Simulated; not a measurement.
Y$_{2}$In under pressure: fit and missing row

Y$_{2}$In, P6_3/mmc, a = 5.391 Å, c = 6.778 Å. The structure is a COD entry; whether it is the stable form wasn't checked. The program: r2SCAN, PAW, 500 eV, Γ-centred 12×12×6 mesh on 6 atoms, Gaussian smearing 0.10 eV; no spin polarisation. Cell and atoms are relaxed at each pressure, and no other structure is tried, so the rows at high pressure may lie past a change of phase.

```tsv
V (Å³/atom)	P (GPa)
?	59.99
20.985	30.03
23.579	14.99
25.357	8.00
27.099	2.98
28.435	-0.01
30.178	-3.02
```

**Question.** Take V0 = 28.435 Å³/atom, count pressures from its P0 = -0.01 GPa, fit the third-order Birch–Murnaghan form to the other rows, and predict the missing volume.

**Answer.** With the Eulerian strain f = ½[(V0/V)^(2/3) − 1] and y = (P − P0)/[3f(1 + 2f)^(5/2)], the form is the line y = B0 + 1.5 B0 (B0′ − 4) f. Rows (f, y): 0.11226, 53.8; 0.06649, 55.0; 0.03968, 55.6; 0.01630, 56.4; -0.01944, 57.0. Means f = 0.04306, y = 55.560; Σ(Δf)² = 0.009971, ΣΔfΔy = -0.2475; the slope is their ratio. y = 56.63 − 24.82 f GPa, so B0 = 56.6 GPa and B0′ = 4 + 2 × (-24.82)/(3 × 56.63) = 3.71. P = 59.99 GPa is met at f = 0.17857 (y = 52.20), so V = V0 (1 + 2f)^(−3/2) = 17.985 Å³/atom. The run gave 17.945 Å³/atom, so the fit is 0.040 Å³/atom too high, 0.33 % of the span of the series, against an rms of 0.004 Å³/atom on the fitted rows. The row lies outside the fitted range. The points of y bend away from a line: a fourth-order term fitted to them gives P = 60.03 GPa at this row's volume (the line 60.52, the run 59.99).

Time and hardware: 7 of the runs behind this (inputs of 6 atoms) needed 2.9 to 5.4 min of wall time each (median 4.1 min), on one thread of Arm Neoverse V1. Of these: r2SCAN cell relaxation, 2.9 min. Launch command: `dft run input.yaml --threads 1 --pin off --max-ram 2560MiB --backend cpu --events-out ev --progress --plain --runs-dir out`. The hosts were shared with other jobs. The program was a development build.
